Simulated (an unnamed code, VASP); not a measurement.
# GaN in VASP and in the unnamed code

```
CELL_PARAMETERS angstrom
0.00000 2.25350 2.25350
2.25350 0.00000 2.25350
2.25350 2.25350 0.00000
ATOMIC_POSITIONS crystal
Ga 0.03328 0.03328 0.87258
N 0.75000 0.75000 0.75000
```

Alike in both runs: task single point; functional PBEsol; k mesh 10 × 10 × 10; occupations gaussian, width 0.05 eV; no spin polarisation.

|  | VASP | unnamed code |
| --- | --- | --- |
| version | VASP 6.6.1 | unnamed code |
| potentials or method | VASP PAW PBE potentials, release 64 (Ga_d, N) | scalar-relativistic, plane waves, PAW |
| plane-wave cutoff (eV) | 520 | 420 |
| valence electrons in the cell | 18 | 18 |

|  | VASP | unnamed code | unnamed code less VASP |
| --- | --- | --- | --- |
| gap on the k mesh at the Fermi level (eV) | 1.37 | 1.36 | -0.014 |
| least direct gap on the mesh (eV) | 1.37 | 1.36 | -0.014 |
| pressure (GPa) | 4.8 | 5.1 | +0.36 |
| largest component of the traceless stress (GPa) | 6.20 | 6.46 | +0.266 |
| rms of the force components (eV/Å) | 1.118 | 1.135 | +0.0168 |

Atom by atom the forces differ by 0.017 eV/Å (rms over components). With one functional, cell and mesh, what is left measures potentials, basis and numerics.

Caveats: the PAW data sets were made with another functional, which shifts forces and pressure a little (VASP).
